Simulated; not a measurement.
# ThS: pressure against volume, part 2 of 2

Aim: scale the cell of ThS up and down at fixed shape and fractional positions, and get the equilibrium volume and bulk modulus with LAPW, PAW and all-electron datasets made for the crystal.

DFT PBE; a database cell (COD). «Crystal datasets» are all-electron PAW datasets made for this crystal.

## 7. Volume × 1.02, LAPW

The input, input.yaml:

```yaml
crystal:
  lattice:
    - [0.0, 2.8598151179, 2.8598151179]
    - [2.8598151179, 0.0, 2.8598151179]
    - [2.8598151179, 2.8598151179, 0.0]
  atoms:
    - { symbol: Th, position: [0.0, 0.0, 0.0] }
    - { symbol: S, position: [0.5, 0.5, 0.5] }
kpoints:
  mp_grid: { grid: [7, 7, 7] }
scf:
  occupations: { method: fermi_dirac, width: 0.03 }
hamiltonian:
  xc: pbe
  pseudopotentials: { kind: all_electron, lapw: { basis_error: 0.001 } }
output:
  forces: true
  stress: true
  eigenvalues: true
```

The program printed, cut to the lines that bear on the results:

```text
LAPW: plane waves up to 6.856 Å⁻¹, error target 1.0e-3 eV per atom; small_component_spin mean_spin; S in spheres of 1.303 Å, 14 of its electrons in bands, Dirac shells []; Th in spheres of 1.556 Å, 30 of its electrons in bands, Dirac shells []
[...]
Pseudopotentials: kind: all_electron
Pseudopotential: Th, LAPW, valence charge 30, Koelling and Harmon's equation, gaussian nucleus
Pseudopotential: S, LAPW, valence charge 14, Koelling and Harmon's equation, gaussian nucleus
Functional definition: PBE
[...]
Crystal: 2 atoms, lattice volume = 46.778 Å³
Basis set: ecut = 179.1098717965217 eV, 259 PW (Γ), exchange–correlation at level 2
Bands: 27, of which v1, the nominal top of the filled ones, is band 22 counted from 1 (21 counted from 0)
Symmetry: 48 space group operations
Space group: Fm-3m (ITA 225), of the structure as read, at distance tolerance 3.6e-5 Å
k-points: 20 of 343
[...]
SCF iter   1: F=—  HF=-730169.297998 eV  |F-HF|=—  |Δ(HF+E_count)|=         —  Δρ=1.72e-2  dr2=2.55e-1  ethr=5.80e-4  ⟨swp⟩=2.5  Hψ=3592  notcnv=0
[...]
the basis was enlarged: its passes take 43.2 KiB over the memory plan, 1 of 1 planned eigensolver slots
[...]
SCF iter   7: F=-730169.199884 eV  HF=-730169.199884 eV  |F-HF|=1.01e-8  |Δ(HF+E_count)|=   5.42e-7  Δρ=3.83e-6  dr2=4.80e-9  ethr=4.98e-10  ⟨swp⟩=3.0  Hψ=1747  notcnv=0
[...]
SCF converged after 7 iterations
Free energy (F): -730169.199884 eV
[...]
E sigma→0 (E₀):  -730169.197427 eV
Entropy (-TS):   -0.004915 eV (-2.458 meV/atom)
Fermi energy:    18.996089 eV
[...]
--- Forces (eV/Å), atoms counted from 1 ---
  atom   1  Th    -0.00000000    -0.00000000     0.00000000
  atom   2  S      0.00000000     0.00000000    -0.00000000
[...]
--- Stress (GPa, compression-positive) ---
       -0.327214       0.000000      -0.000000
        0.000000      -0.327214       0.000000
       -0.000000       0.000000      -0.327214
  P = ⅓ Tr σ = -0.3272 GPa (-3.272 kbar)
--- Band table (eV; the first three rows and the last of 20) ---
[...]
```

Run time: 2.4 s. Hardware: 1 thread, shared host.

Result: pressure -0.33 GPa; no gap.

## 8. Volume × 1.02, PAW

Changes to input.yaml since step 7:

```diff
@@ -14,3 +14,3 @@
   xc: pbe
-  pseudopotentials: { kind: all_electron, lapw: { basis_error: 0.001 } }
+  pseudopotentials: { kind: paw }
 output:
@@ -19 +19,2 @@
   eigenvalues: true
+  efg: { contact_densities: true }
```

The program printed, cut to the lines that bear on the results:

```text
Th: output.efg is read without spin–orbit coupling, which moves field gradients at and beside such atoms by some per cent and up to a factor of two; PAW files take it under magnetization.noncollinear and magnetization.spin_orbit
[...]
[... 4 set-up lines as earlier in the session ...]
[...]
Crystal: 2 atoms, lattice volume = 46.778 Å³
Basis set: ecut = 420 eV, 941 PW (Γ), exchange–correlation on 60×60×60 points (8 copies of the dense FFT grid, shifted against one another)
Bands: 13, of which v1, the nominal top of the filled ones, is band 9 counted from 1 (8 counted from 0)
[... 2 set-up lines as earlier in the session ...]
k-points: 20 of 343
[...]
--- Forces (eV/Å), atoms counted from 1 ---
  atom   1  Th    -0.00000000     0.00000000    -0.00000000
  atom   2  S      0.00000000    -0.00000000    -0.00000000
[...]
--- Stress (GPa, compression-positive) ---
       -0.384689       0.000000       0.000000
        0.000000      -0.384689      -0.000000
        0.000000       0.000000      -0.384689
  P = ⅓ Tr σ = -0.3847 GPa (-3.847 kbar)
--- PAW observables at the nuclei: V_zz in 10²¹ V/m², potentials from the cell's mean, atoms counted from 1 ---
  atom   1  Th V_zz =    +0.000000   η = 0.0000   by run symmetry: forbidden
            electrostatic potential = -20419.925401 V   contact ρ = 31074522.589215 e/Å³
  atom   2  S  V_zz =    -0.000000   η = 0.0000   by run symmetry: forbidden
            electrostatic potential = -1642.226796 V   contact ρ = 19765.077191 e/Å³
--- Band table (eV; the first three rows and the last of 20) ---
  k-point 0: bands = ["-25.0960", "-2.8195", "-2.8195", "-2.8195", "-0.0332", "10.6995", "10.6995", "10.6995", "14.3253", "14.3253", "14.3253", "15.4725", "15.5207"]
[...]
```

Wall time 2.2 s (1 thread, shared host).

This run gives: pressure -0.38 GPa; no gap.

## 9. Volume × 1.04, LAPW

The input, input.yaml:

```yaml
crystal:
  lattice:
    - [0.0, 2.8783858662, 2.8783858662]
    - [2.8783858662, 0.0, 2.8783858662]
    - [2.8783858662, 2.8783858662, 0.0]
  atoms:
    - { symbol: Th, position: [0.0, 0.0, 0.0] }
    - { symbol: S, position: [0.5, 0.5, 0.5] }
kpoints:
  mp_grid: { grid: [7, 7, 7] }
scf:
  occupations: { method: fermi_dirac, width: 0.03 }
hamiltonian:
  xc: pbe
  pseudopotentials: { kind: all_electron, lapw: { basis_error: 0.001 } }
output:
  forces: true
  stress: true
  eigenvalues: true
```

The program printed, cut to the lines that bear on the results:

```text
LAPW: plane waves up to 6.810 Å⁻¹, error target 1.0e-3 eV per atom; small_component_spin mean_spin; S in spheres of 1.314 Å, 14 of its electrons in bands, Dirac shells []; Th in spheres of 1.565 Å, 30 of its electrons in bands, Dirac shells []
[...]
[... 4 set-up lines as earlier in the session ...]
[...]
Crystal: 2 atoms, lattice volume = 47.695 Å³
Basis set: ecut = 176.68946142863808 eV, 259 PW (Γ), exchange–correlation at level 2
Bands: 27, of which v1, the nominal top of the filled ones, is band 22 counted from 1 (21 counted from 0)
[... 2 set-up lines as earlier in the session ...]
k-points: 20 of 343
[...]
SCF iter   1: F=—  HF=-730169.290198 eV  |F-HF|=—  |Δ(HF+E_count)|=         —  Δρ=1.70e-2  dr2=2.61e-1  ethr=5.92e-4  ⟨swp⟩=2.4  Hψ=3579  notcnv=0
[...]
the basis was enlarged: its passes take 43.2 KiB over the memory plan, 1 of 1 planned eigensolver slots
[...]
SCF iter   7: F=-730169.191627 eV  HF=-730169.191627 eV  |F-HF|=1.18e-8  |Δ(HF+E_count)|=   5.81e-7  Δρ=3.83e-6  dr2=5.01e-9  ethr=5.11e-10  ⟨swp⟩=3.0  Hψ=1747  notcnv=0
[...]
SCF converged after 7 iterations
Free energy (F): -730169.191627 eV
[...]
E sigma→0 (E₀):  -730169.189164 eV
Entropy (-TS):   -0.004926 eV (-2.463 meV/atom)
Fermi energy:    18.618511 eV
[...]
--- Forces (eV/Å), atoms counted from 1 ---
  atom   1  Th    -0.00000000    -0.00000000     0.00000000
  atom   2  S      0.00000000     0.00000000     0.00000000
[...]
--- Stress (GPa, compression-positive) ---
       -2.512622       0.000000       0.000000
        0.000000      -2.512622      -0.000000
        0.000000      -0.000000      -2.512622
  P = ⅓ Tr σ = -2.5126 GPa (-25.126 kbar)
--- Band table (eV; the first three rows and the last of 20) ---
[...]
```

It took 2.4 s on 1 thread, shared host.

In short: pressure -2.51 GPa; no gap.

## 10. Volume × 1.04, PAW

Changes to input.yaml since step 9:

```diff
@@ -14,3 +14,3 @@
   xc: pbe
-  pseudopotentials: { kind: all_electron, lapw: { basis_error: 0.001 } }
+  pseudopotentials: { kind: paw }
 output:
@@ -19 +19,2 @@
   eigenvalues: true
+  efg: { contact_densities: true }
```

The program printed, cut to the lines that bear on the results:

```text
Th: output.efg is read without spin–orbit coupling, which moves field gradients at and beside such atoms by some per cent and up to a factor of two; PAW files take it under magnetization.noncollinear and magnetization.spin_orbit
[...]
[... 4 set-up lines as earlier in the session ...]
[...]
Crystal: 2 atoms, lattice volume = 47.695 Å³
Basis set: ecut = 420 eV, 941 PW (Γ), exchange–correlation on 60×60×60 points (8 copies of the dense FFT grid, shifted against one another)
Bands: 13, of which v1, the nominal top of the filled ones, is band 9 counted from 1 (8 counted from 0)
[... 2 set-up lines as earlier in the session ...]
k-points: 20 of 343
[...]
--- Forces (eV/Å), atoms counted from 1 ---
  atom   1  Th    -0.00000000     0.00000000     0.00000000
  atom   2  S      0.00000000    -0.00000000     0.00000000
[...]
--- Stress (GPa, compression-positive) ---
       -2.567880      -0.000000       0.000000
        0.000000      -2.567880       0.000000
       -0.000000      -0.000000      -2.567880
  P = ⅓ Tr σ = -2.5679 GPa (-25.679 kbar)
--- PAW observables at the nuclei: V_zz in 10²¹ V/m², potentials from the cell's mean, atoms counted from 1 ---
  atom   1  Th V_zz =    +0.000000   η = 0.0000   by run symmetry: forbidden
            electrostatic potential = -20419.438106 V   contact ρ = 31074515.956333 e/Å³
  atom   2  S  V_zz =    +0.000000   η = 0.0000   by run symmetry: forbidden
            electrostatic potential = -1641.809108 V   contact ρ = 19765.139886 e/Å³
--- Band table (eV; the first three rows and the last of 20) ---
  k-point 0: bands = ["-25.4625", "-3.1859", "-3.1859", "-3.1859", "-0.2818", "10.4193", "10.4193", "10.4193", "14.0453", "14.0453", "14.0453", "15.0441", "15.2125"]
[...]
```

Wall time 2.2 s (1 thread, shared host).

Result: pressure -2.57 GPa; no gap.

## 11. Volume × 1.04, crystal datasets

Changes to input.yaml since step 10:

```diff
@@ -14,3 +14,3 @@
   xc: pbe
-  pseudopotentials: { kind: paw }
+  pseudopotentials: { kind: all_electron, datasets: crystal }
 output:
```

The program printed, cut to the lines that bear on the results:

```text
[...]
band count auto-derived: 22 (N_el = 18.0; filled up to band 9; 13 by the electrons, moments and atoms)
Th: output.efg is read without spin–orbit coupling, which moves field gradients at and beside such atoms by some per cent and up to a factor of two; PAW files take it under magnetization.noncollinear and magnetization.spin_orbit
[...]
[... 1 set-up line as earlier in the session ...]
Pseudopotential: Th, paw, valence charge 12, recommended cutoff 300 eV (normal), Koelling and Harmon's equation, gaussian nucleus
[... 2 set-up lines as earlier in the session ...]
[...]
Crystal: 2 atoms, lattice volume = 47.695 Å³
Basis set: ecut = 300 eV, 537 PW (Γ), exchange–correlation on 48×48×48 points (8 copies of the dense FFT grid, shifted against one another)
[...]
  atom   2  S      0.00000000    -0.00000000    -0.00000000
[...]
--- Stress (GPa, compression-positive) ---
       -2.514694       0.000000       0.000000
        0.000000      -2.514694       0.000000
        0.000000      -0.000000      -2.514694
  P = ⅓ Tr σ = -2.5147 GPa (-25.147 kbar)
--- PAW observables at the nuclei: V_zz in 10²¹ V/m², potentials from the cell's mean, atoms counted from 1 ---
  atom   1  Th V_zz =    -0.000000   η = 0.0000   by run symmetry: forbidden
            electrostatic potential = -20419.550508 V   contact ρ = 31046978.550517 e/Å³
  atom   2  S  V_zz =    +0.000000   η = 0.0000   by run symmetry: forbidden
            electrostatic potential = -1641.697271 V   contact ρ = 19783.234764 e/Å³
--- Band table (eV; the first three rows and the last of 20) ---
  k-point 0: bands = ["-21.4706", "0.8036", "0.8036", "0.8036", "3.7053", "14.4066", "14.4066", "14.4066", "18.0324", "18.0324", "18.0324", "19.0294", "19.1999", "19.1999", "19.2064", "20.9022", "20.9022", "20.9022", "21.7952", "21.7952"]
[...]
```

Wall time 4.2 s (1 thread, shared host).

In short: pressure -2.51 GPa; no gap.

## 12. All volumes together

The rows at scale 1 come from earlier runs of the unscaled cell with the same settings.

| method | volume (Å³/atom) | F above the lowest (meV/atom) | pressure (GPa) |
| --- | --- | --- | --- |
| LAPW | 22.013 | 30.4 | 7.85 |
| LAPW | 22.472 | 12.4 | 4.83 |
| LAPW | 22.931 | 2.5 | 2.11 |
| LAPW | 23.389 | 0.0 | -0.33 |
| LAPW | 23.848 | 4.1 | -2.51 |
| PAW | 22.013 | 29.9 | 7.79 |
| PAW | 22.472 | 12.0 | 4.77 |
| PAW | 22.931 | 2.3 | 2.05 |
| PAW | 23.389 | 0.0 | -0.38 |
| PAW | 23.848 | 4.3 | -2.57 |
| crystal datasets | 22.013 | – | 7.85 |
| crystal datasets | 22.931 | – | 2.11 |
| crystal datasets | 23.848 | – | -2.51 |

## 13. Results

This closing draws on all 2 parts.

| quantity | value |
| --- | --- |
| equilibrium volume (LAPW) | 23.325 Å³/atom |
| bulk modulus (LAPW) | 119 GPa |
| its pressure derivative (LAPW) | 4.5 |
| equilibrium volume (PAW) | 23.314 Å³/atom |
| bulk modulus (PAW) | 119 GPa |
| its pressure derivative (PAW) | 4.5 |

What this shows: A third-order Birch-Murnaghan fit to the LAPW pressures puts zero pressure at 23.32 Å³/atom, +1.7 % from the given cell, with a bulk modulus of 119 GPa. PAW's volume lies -0.05 % and its modulus +0.2 % from LAPW's. No thermal or zero-point expansion is included. Spin-orbit coupling is left out, though the cell holds Th; in elements this heavy it can shift bands and gaps by tenths of an eV.

Hardware used for the timed runs behind this: one thread of AMD EPYC 9R45 (Zen 5), where recorded. Some machines were shared with other jobs. The program was a development build.
